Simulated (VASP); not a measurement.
Runs of VASP 6.6.1 on LaAg. All rows change the cell; the cell of one of them follows. Symmetry: P4/mmm, No. 123, tetragonal system. The conventional cell has a = 3.687 Å, b = 3.687 Å, c = 3.910 Å, α = 90.00°, β = 90.00°, γ = 90.00°. La (site symmetry 4/mmm) is surrounded by 8 Ag at 3.26 Å and 4 La at 3.69 Å. Ag (site symmetry 4/mmm) is surrounded by 8 La at 3.26 Å and 4 Ag at 3.69 Å. 

```tsv
task	cell	gap on the mesh (eV)	pressure (GPa)
single point	z stretched by +4 % at fixed volume	none	3.0
electric field gradients	equal xy, yz and zx shear strains of +2 %, PAW files	none	3.2
electric field gradients	atom 2 (Ag) moved by [0.0, 0.0, 0.05] A, PAW files	none	3.2
single point	plane-wave cutoff typed as 180 eV	none	(a)
```

Alike in all rows: level PBE; potentials or basis VASP PAW PBE potentials, release 64 (La, Ag); no spin polarisation; k mesh 10 × 10 × 10; cutoff (eV) 520; smearing fermi-dirac 0.05 eV.

Question: Estimate the missing entries.

Answer: (a) 3.1.

A k mesh can miss the band edges, and the runs leave out spin-orbit coupling on Ag, La.

A gap of «none» marks a metal or a gap under the smearing width.

Cost: 4 timed runs behind this (inputs of 2 atoms) took 34 s to 4.5 min of wall time each, on one MPI rank of AMD EPYC 9R14 (Zen 4). Launch command: `mpirun -np 1 vasp_std > vasp.out`. The hosts were shared, so the times are rough.
